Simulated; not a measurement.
# CdS (Hawleyite) (F-43m): settings compared

The runs below take CdS (Hawleyite) through band structure, Born charges and dielectric tensor, with r2SCAN, PBEsol.

All numbers are computed with an electronic-structure code; they aren't measurements. Logs are shortened: lines on timing, memory, paths and dates and some standing lists are left out, and cuts for length are marked.

## 1. The structure

The structure is cubic, space group F-43m (No. 216). The conventional cell has a = 5.833 Å, b = 5.833 Å, c = 5.833 Å, α = 90.00°, β = 90.00°, γ = 90.00°. Cd (site symmetry -43m) has 4 S at 2.53 Å as nearest neighbours. S (site symmetry -43m) is surrounded by 4 Cd at 2.53 Å.

## 2. Band structure, r2SCAN, spin-orbit coupling, no magnetisation

input.yaml

```yaml
crystal:
  lattice:
    - [0.0, 2.9165, 2.9165]
    - [2.9165, 0.0, 2.9165]
    - [2.9165, 2.9165, 0.0]
  atoms:
    - { symbol: Cd, position: [0.0, 0.0, 0.0] }
    - { symbol: S, position: [0.75, 0.75, 0.75] }
hamiltonian:
  xc: r2scan
  pseudopotentials: { kind: paw_fr }
magnetization:
  noncollinear: true
  spin_orbit: true
kpoints:
  mp_grid: { grid: [6, 6, 6] }
  band_path:
    path:
      - [[0.0, 0.0, 0.0], [0.5, 0.0, 0.5], [0.5, 0.25, 0.75], [0.375, 0.375, 0.75], [0.0, 0.0, 0.0], [0.5, 0.5, 0.5], [0.625, 0.25, 0.625], [0.5, 0.25, 0.75], [0.5, 0.5, 0.5], [0.375, 0.375, 0.75]]
      - [[0.625, 0.25, 0.625], [0.5, 0.0, 0.5]]
    npoints: 14
scf:
  occupations: { method: fermi_dirac, width: 0.05 }
  n_extra_bands: 6
output:
  forces: true
  stress: true
  eigenvalues: true
  fatbands: true
```

Potentials or basis: built-in PAW.

Run with:

```sh
$ dft run input.yaml --threads 2 --pin off --max-ram 5632MiB --backend cpu --events-out ev --progress --plain --runs-dir out
```

The program printed:

```text
Warning: RAYON_NUM_THREADS=2 ignored (pool sized by the plan → 2); use --threads N
scf.n_extra_bands = 6 over 26 filled bands (N_el = 26.0): the run solves 32 bands
Engine: dft, x86_64-unknown-linux-gnu
Pseudopotentials: kind: paw_fr
Pseudopotential: Cd, paw_fr, valence charge 20, recommended cutoff 500 eV (meta_gga), Cd.paw#standard-fr
Pseudopotential: S, paw_fr, valence charge 6, recommended cutoff 500 eV (meta_gga), S.paw#standard-fr
Functional definition: r2SCAN
  parameter k0 = 0.174
  parameter k1 = 0.065
  parameter a1 = 4.9479
  exchange = r2scan_x(k0 = k0, k1 = k1, a1 = a1)
  correlation = r2scan_c
non-collinear run that drives no moment, with spin-orbit: no starting moment large enough to seed its density (crystal.atoms[].spin), no starting occupations that ask for one, no magnetisation constraint and no magnetic field, so the semilocal B_xc is pinned to zero
Crystal: 2 atoms, lattice volume = 49.615 Å³
Basis set: ecut = 500 eV, 1243 PW (Γ), exchange–correlation on 128×128×128 points (64 copies of the dense FFT grid, shifted against one another)
Bands: 32, of which v1, the nominal top of the filled ones, is band 26 counted from 1 (25 counted from 0)
Symmetry: 24 space group operations + 24 with time reversal
Magnetic group: BNS 216.75 (UNI 1577), of the structure as read, at distance tolerance 3.7e-5 Å
k-points: 16 of 216 (time reversal used)
Projection manifold: j_resolved (fully-relativistic pseudo-atomic orbitals)
Non-local potential: Cd, projectors of the file, l = 0: 3, l = 1: 4, l = 2: 4, l = 3: 2
Non-local potential: S, projectors of the file, l = 0: 2, l = 1: 4, l = 2: 4
PAW form: soft (Blöchl's): semilocal exchange-correlation on the pseudo side does not see the compensation charge
PAW frozen core: Cd, regenerated for the run's functional (the file was generated under x = pbe(κ = 0.804, μ = 0.2195149727645171), c = pbe(β = 0.06672455060314922))
PAW frozen core: S, regenerated for the run's functional (the file was generated under x = pbe(κ = 0.804, μ = 0.2195149727645171), c = pbe(β = 0.06672455060314922))
PAW one-centre angular grid: Cd, 590 points (default); XC on 224 Gauss nodes
PAW one-centre angular grid: S, 302 points (default); XC on 160 Gauss nodes
Initial density: superposition of atomic densities (chi_scale 0.1, normalization cell, long waves kept (reshape's long-wave potential 0.00 eV rms))
Initial wavefunctions: pseudopotential atomic-orbital guess
Functional: x = r2scan, c = r2scan; τ floored in thin density (d = 2e-4 eV/Å³)
iter 1 solved again at ethr=1.57e-3 eV; its pass at ethr=3.10e-3 eV (dr2=4.07e-1 eV) is discarded
SCF iter   1: F=—  HF=-9167.222923 eV  |F-HF|=—  |Δ(HF+E_count)|=         —  Δρ=3.18e-2  dr2=3.98e-1  dr2_τ=4.12e-3  dr2_m=0.00e0 (ungated)  ethr=1.57e-3  |M|=0.00e0 ∫|m|=0.00e0 μB  |m|>n=0.0e0 m-floor=0.0e0 τ_xc=0.0e0  β_m=0.30  ⟨swp⟩=1.0  Hψ=3497  notcnv=0
preconditioner: auto → none  [insulator: Δε(μ)=1.683 eV  Ē_g=12.655 eV  σ=0.050 eV  W_gap=1.00  n_scr=14 (ndim 8)  ℏωp=22.4 eV  f_vac=0.069  D(μ)=0.00/eV (n_scr^D=0)  ε∞_Penn≈4.1]
SCF iter   2: F=—  HF=-9167.204492 eV  |F-HF|=—  |Δ(HF+E_count)|=   1.84e-2  Δρ=1.90e-2  dr2=1.14e-1  dr2_τ=3.31e-3  dr2_m=0.00e0 (ungated)  ethr=1.53e-3  |M|=0.00e0 ∫|m|=0.00e0 μB  |m|>n=0.0e0 m-floor=0.0e0 τ_xc=0.0e0  β_m=0.46  ⟨swp⟩=2.9  Hψ=882  notcnv=0
SCF iter   3: F=—  HF=-9167.229187 eV  |F-HF|=—  |Δ(HF+E_count)|=   2.47e-2  Δρ=6.22e-3  dr2=8.94e-3  dr2_τ=1.37e-4  dr2_m=0.00e0 (ungated)  ethr=4.39e-4  |M|=0.00e0 ∫|m|=0.00e0 μB  |m|>n=0.0e0 m-floor=0.0e0 τ_xc=0.0e0  β_m=0.59  ⟨swp⟩=3.2  Hψ=893  notcnv=0  defer=20
SCF iter   4: F=—  HF=-9167.232573 eV  |F-HF|=—  |Δ(HF+E_count)|=   3.39e-3  Δρ=7.22e-4  dr2=1.76e-4  dr2_τ=3.61e-6  dr2_m=0.00e0 (ungated)  ethr=3.44e-5  |M|=0.00e0 ∫|m|=0.00e0 μB  |m|>n=0.0e0 m-floor=0.0e0 τ_xc=0.0e0  β_m=0.54  ⟨swp⟩=3.0  Hψ=996  notcnv=0  defer=24
SCF iter   5: F=—  HF=-9167.232538 eV  |F-HF|=—  |Δ(HF+E_count)|=   3.54e-5  Δρ=1.96e-4  dr2=1.25e-5  dr2_τ=3.26e-7  dr2_m=0.00e0 (ungated)  ethr=6.78e-7  |M|=0.00e0 ∫|m|=0.00e0 μB  |m|>n=0.0e0 m-floor=0.0e0 τ_xc=0.0e0  β_m=0.70  ⟨swp⟩=2.0  Hψ=760  notcnv=0  defer=24
SCF iter   6: F=—  HF=-9167.232532 eV  |F-HF|=—  |Δ(HF+E_count)|=   6.09e-6  Δρ=4.85e-5  dr2=9.80e-7  dr2_τ=2.45e-8  dr2_m=0.00e0 (ungated)  ethr=4.81e-8  |M|=0.00e0 ∫|m|=0.00e0 μB  |m|>n=0.0e0 m-floor=0.0e0 τ_xc=0.0e0  β_m=0.82  ⟨swp⟩=2.0  Hψ=772  notcnv=0  defer=24
SCF iter   7: F=-9167.232532 eV  HF=-9167.232532 eV  |F-HF|=3.17e-10  |Δ(HF+E_count)|=   2.01e-7  Δρ=5.43e-6  dr2=1.02e-8  dr2_τ=4.18e-10  dr2_m=0.00e0 (ungated)  ethr=3.85e-10  |M|=0.00e0 ∫|m|=0.00e0 μB  |m|>n=0.0e0 m-floor=0.0e0 τ_xc=0.0e0  ⟨swp⟩=9.1  Hψ=2256  notcnv=0
SCF 1 converged in 7 iterations: F = -9167.232532 eV  dr2 = 1.02e-8
NSCF: frozen V_eff on 142 k-points
SCF converged after 7 iterations
Magnetization: |M| = 0.0000 μB,  M = (+0.0000, +0.0000, +0.0000) μB
Absolute magnetization: 0.0000 μB (∫|m|)
  site 0: m = (+0.0000, +0.0000, +0.0000) μB, |m| = 0.0000 μB  (R = 1.04 Å)
  site 1: m = (+0.0000, +0.0000, +0.0000) μB, |m| = 0.0000 μB  (R = 1.04 Å)
Free energy (F): -9167.232532 eV
Harris-Foulkes:  -9167.232532 eV  (|F-HF|=3.17e-10)
Internal energy: -9167.232532 eV  (E = F + TS)
E sigma→0 (E₀):  -9167.232532 eV
Fermi energy:    7.474476 eV
--- Per-component energies (eV) ---
  E_band       = -534.724054
  E_kinetic    = 612.426327
  E_local      = -4013.369222  (includes V_loc(G=0)·N_el)
  E_nonlocal   = 61.252931
  E_hartree    = 1844.700295
  E_xc         = -260.260914
  E_vxc        = -340.650555  (∫ρ·V_xc dr)
  E_paw        = -4706.325777  (= ΣΔE_a)
  E_vpaw       = -565.527753  (= ΣTr[D̂ρ^β])
  E_aug_tail   = 0.000007  (compensation charges beyond the density's cutoff)
  E_vtau       = 21.745939  (kinetic-family band-sum trace: ∫τ·v_τ [+ j·A + Jᵃ·Aᵃ] dr)
  E_ewald      = -2704.981299
  E_core_change = -0.674880  (= ΣΔE_core)
  E_smearing   = -0.000000  (= −TS)
  E_closure    = -0.000000  (closes the sum)
  Σ components = -9167.232532   (vs F -9167.232532, Δ=0.00e0)
--- Forces (eV/Å), atoms counted from 1 ---
  atom   1  Cd    -0.00000000     0.00000000     0.00000000
  atom   2  S      0.00000000     0.00000000     0.00000000
  max |Σ_I F_I| component: 5.55e-17 eV/Å
--- Stress (GPa, compression-positive) ---
        1.415117      -0.000000      -0.000000
        0.000000       1.415117       0.000000
       -0.000000       0.000000       1.415117
  P = ⅓ Tr σ = 1.4151 GPa (14.151 kbar)
--- Band table (eV; the first three rows and the last of 16) ---
  k-point 0: bands = ["-97.3938", "-97.3938", "-61.5436", "-61.5436", "-55.8208", "-55.8208", "-55.8208", "-55.8208", "-6.2187", "-6.2187", "-1.6076", "-1.6076", "-1.6076", "-1.6076", "-1.1108", "-1.1108", "-0.7123", "-0.7123", "-0.7123", "-0.7123", "6.6199", "6.6199", "6.6592", "6.6592", "6.6592", "6.6592", "8.2406", "8.2406", "13.4254", "13.4254", "13.8342", "13.8342"]
  k-point 1: bands = ["-97.3938", "-97.3938", "-61.5436", "-61.5436", "-55.8210", "-55.8210", "-55.8208", "-55.8208", "-6.1117", "-6.1117", "-1.6095", "-1.5678", "-1.5223", "-1.5223", "-1.0497", "-1.0497", "-0.7182", "-0.7141", "-0.7141", "-0.6626", "5.1742", "5.1742", "6.4229", "6.4229", "6.4388", "6.4676", "9.3738", "9.3738", "13.2745", "13.2745", "13.9208", "13.9208"]
  k-point 2: bands = ["-97.3938", "-97.3938", "-61.5437", "-61.5437", "-55.8213", "-55.8213", "-55.8209", "-55.8209", "-5.8970", "-5.8970", "-1.5806", "-1.5388", "-1.2919", "-1.2919", "-0.9404", "-0.9404", "-0.6604", "-0.6039", "-0.5846", "-0.5846", "3.2188", "3.2188", "6.0395", "6.0395", "6.0615", "6.0898", "10.0881", "10.0881", "13.7789", "13.7789", "14.1315", "14.1315"]
  k-point 15: bands = ["-97.3938", "-97.3938", "-61.5439", "-61.5438", "-55.8215", "-55.8214", "-55.8212", "-55.8212", "-5.6606", "-5.6581", "-1.4462", "-1.3620", "-1.3403", "-1.0164", "-0.8346", "-0.7567", "-0.6905", "-0.5877", "-0.1935", "-0.0632", "2.7125", "2.7365", "4.3918", "4.4623", "4.4720", "4.4971", "11.6687", "11.6882", "12.2220", "12.2405", "15.3034", "15.4214"]
```

It took 54 s on 2 threads of Intel Xeon at 2.50GHz (Skylake/Cascade Lake), shared host; peak memory 0.67 GiB.

Results:

```yaml
Free_energy: -9167.2325 eV
Pressure: 1.4 GPa
Band_gap_on_the_k_mesh: 1.58 eV, direct
Band_gap_along_the_path: 1.58 eV, direct
```

Levels at the corners of the path, in eV from the valence-band top:
```tsv
point	band 23	band 24	band 25	band 26	band 27	band 28	band 29	band 30
Γ	0.00	0.00	0.00	0.00	1.58	1.58	6.77	6.77
X	-1.94	-1.94	-1.93	-1.93	3.84	3.84	4.75	4.75
W	-2.36	-2.28	-2.27	-2.24	5.70	5.72	5.93	5.96
K	-2.63	-2.58	-1.58	-1.57	4.58	4.59	5.86	5.87
Γ	0.00	0.00	0.00	0.00	1.58	1.58	6.77	6.77
L	-0.80	-0.80	-0.76	-0.76	3.47	3.47	7.36	7.36
U	-2.63	-2.58	-1.58	-1.57	4.58	4.59	5.86	5.87
W	-2.36	-2.28	-2.27	-2.24	5.70	5.72	5.93	5.96
L	-0.80	-0.80	-0.76	-0.76	3.47	3.47	7.36	7.36
K	-2.63	-2.58	-1.58	-1.57	4.58	4.59	5.86	5.87
U	-2.63	-2.58	-1.58	-1.57	4.58	4.59	5.86	5.87
X	-1.94	-1.94	-1.93	-1.93	3.84	3.84	4.75	4.75
```

Caveat: the PAW data sets come from PBE, with cores solved anew for the run's functional, which leaves a small shift of forces and pressure.

## 3. Born charges and dielectric tensor, PBEsol

input.yaml

```yaml
crystal:
  lattice:
    - [0.0, 2.9165, 2.9165]
    - [2.9165, 0.0, 2.9165]
    - [2.9165, 2.9165, 0.0]
  atoms:
    - { symbol: Cd, position: [0.0, 0.0, 0.0] }
    - { symbol: S, position: [0.75, 0.75, 0.75] }
hamiltonian:
  xc: pbesol
  pseudopotentials: { kind: paw }
kpoints:
  mp_grid: { grid: [8, 8, 8] }
scf:
  occupations: { method: fixed }
output:
  eigenvalues: true
dielectric:
  method: response
```

Potentials or basis: built-in PAW.

Run with:

```sh
$ dft run input.yaml --threads 2 --pin off --max-ram 5632MiB --backend cpu --events-out ev --progress --plain --runs-dir out
```

The program printed:

```text
Warning: RAYON_NUM_THREADS=2 ignored (pool sized by the plan → 2); use --threads N
Engine: dft, x86_64-unknown-linux-gnu
Pseudopotentials: kind: paw
Pseudopotential: Cd, paw, valence charge 20, recommended cutoff 420 eV (normal), Cd.paw
Pseudopotential: S, paw, valence charge 6, recommended cutoff 420 eV (normal), S.paw
Functional definition: PBEsol
  exchange = pbesol_x
  correlation = pbesol_c
Crystal: 2 atoms, lattice volume = 49.615 Å³
Basis set: ecut = 420 eV, 941 PW (Γ), exchange–correlation on 60×60×60 points (8 copies of the dense FFT grid, shifted against one another)
Bands: 17, of which v1, the nominal top of the filled ones, is band 13 counted from 1 (12 counted from 0)
Symmetry: 24 space group operations
k-points: 95 of 512 (irreducible under 4 space group operations, time reversal used)
Non-local potential: Cd, projectors of the file, l = 0: 3, l = 1: 2, l = 2: 2, l = 3: 1
[... 58 lines left out ...]
  k-point 1: bands = ["-94.3910", "-55.4933", "-55.4932", "-55.4932", "-5.5109", "-0.8975", "-0.8975", "-0.8678", "-0.4332", "-0.4332", "5.7456", "6.6800", "6.6800", "8.6736", "12.9522", "13.4241", "13.4241"]
  k-point 2: bands = ["-94.3910", "-55.4935", "-55.4932", "-55.4932", "-5.3551", "-0.8481", "-0.8481", "-0.6768", "-0.4280", "-0.4280", "4.2658", "6.4010", "6.4010", "9.4662", "12.9467", "13.7314", "13.7314"]
  k-point 94: bands = ["-94.3910", "-55.4937", "-55.4936", "-55.4934", "-5.0007", "-0.6872", "-0.6647", "-0.4734", "-0.4257", "0.2034", "2.8460", "4.4909", "4.5785", "12.0987", "12.1668", "13.8975", "14.6671"]
--- Dielectric response (ions clamped): 3 representative field directions + reference, inside a basis on a mesh of 1000 k-points (Σ response iterations 15) ---
  ε∞ (high-frequency dielectric tensor):
        6.436845    -0.000000    -0.000000
       -0.000000     6.436845     0.000000
       -0.000000     0.000000     6.436845
  Born effective charges Z* (e; rows j = field, columns β = displacement):
    site 0:
         2.17160    0.00000   -0.00000
        -0.00000    2.17160    0.00000
        -0.00000    0.00000    2.17160
    site 1:
        -2.17160   -0.00000    0.00000
         0.00000   -2.17160   -0.00000
         0.00000   -0.00000   -2.17160
  Z* charge neutrality: 4.553e-4 e pre-enforcement
  solved inside a basis spanned on kpoints, on 10×10×10 k-points transformed towards the longest dipole: ε∞ is read to err by 1.7e-2, Z* by 2.1e-2 e (field_mesh: kpoints solves on kpoints); Z* is corrected for what the basis lacks
```

Wall time 56 s (2 threads of Intel Xeon at 2.50GHz (Skylake/Cascade Lake), shared host); peak memory 0.65 GiB.

What came out:

| Quantity | Value |
| --- | --- |
| Free energy | -9070.2228 eV |
| Band gap on the k mesh | 1.00 eV, direct |
| Electronic dielectric tensor (diagonal) | 6.44 |
| Born charges (mean of the diagonal) | Cd +2.17; S -2.17 e |

Electronic dielectric tensor:
```
6.44 0.00 0.00
0.00 6.44 0.00
0.00 0.00 6.44
```

Born effective charge tensors (e):
atom 1, Cd
```
2.17 0.00 0.00
0.00 2.17 0.00
0.00 0.00 2.17
```
atom 2, S
```
-2.17  0.00  0.00
 0.00 -2.17  0.00
 0.00  0.00 -2.17
```

Caveat: the PAW data sets come from PBE, with cores solved anew for the run's functional, which leaves a small shift of forces and pressure. PBEsol gaps usually lie below the measured ones, often by a third to a half.
